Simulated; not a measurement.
Theory: DFT PBE, scalar-relativistic, plane waves, PAW. Cutoff 420 eV, Γ-centred meshes of about 0.25 Å⁻¹ or finer for metals and 0.3 Å⁻¹ for insulators (2π included), Gaussian smearing. No spin polarisation. Cell and atoms relax within the symmetry of the start, first on a coarse mesh.

One candidate of a structure search for CsH was built on the sites of a database cell of LiIr (P-6m2), with a guessed size:

```
Cs H
1.0
     3.52544    0.00000    0.00000
    -1.76272    3.05312    0.00000
     0.00000    0.00000    5.85151
Cs H
1 1
Direct
  0.33333 0.66667 0.50000
  0.00000 0.00000 0.00000
```

Question: What does it relax into?

Answer: It goes from P-6m2 at 31.5 Å³/atom to P-6m2 at 32.5 Å³/atom, and is of the tungsten carbide type. Conventional cell: a = 4.359 Å, c = 3.955 Å. Cs is surrounded by 6 H at 3.20 Å; H is surrounded by 6 Cs at 3.20 Å.

```
Cs H
1.0
     4.35883    0.00000    0.00000
    -2.17941    3.77485    0.00000
     0.00000    0.00000    3.95487
Cs H
1 1
Cartesian
  0.0000 0.0000 1.9774
  2.1794 1.2583 0.0000
```

Question: How far does this end lie above the lowest CsH cell of the search, and what is that cell?

Answer: It lies 32 meV/atom above the lowest cell, into which a cell as deposited in COD also relaxes. That cell is of the rock salt type. Space group Fm-3m (No. 225), cubic, a = 6.447 Å. Cs has 6 H at 3.22 Å; H has 6 Cs at 3.22 Å. Counting H atoms around Cs (those within 1.25 times the shortest such distance or 1.15 times the sum of covalent radii), the guess's end and the lowest cell both have Cs 6. The lowest cell has 33.5 Å³/atom and a gap of 2.36 eV on its mesh, against a gap of 2.62 eV for the guess's end.

Kohn–Sham gaps at this level usually fall short of measured ones. With hydrogen, zero-point motion can shift such differences by 10 meV/atom or more. The guess's end is held by its symmetry and can be a saddle point. Forms with larger cells weren't tried and may lie lower. Some structure types and database cells were kept out of the candidates from the start, so a known form may be missing.

Timing: 5 of the runs behind this (PBE cell relaxation; inputs of 2 atoms) took 3 to 9.8 s of wall time each (median 6 s), on one thread of Arm Neoverse V1. Launch command: `dft run input.yaml --threads 1 --pin off --max-ram 2560MiB --backend cpu --events-out ev --progress --plain --runs-dir out`. The hosts were shared, and the program was a development build.
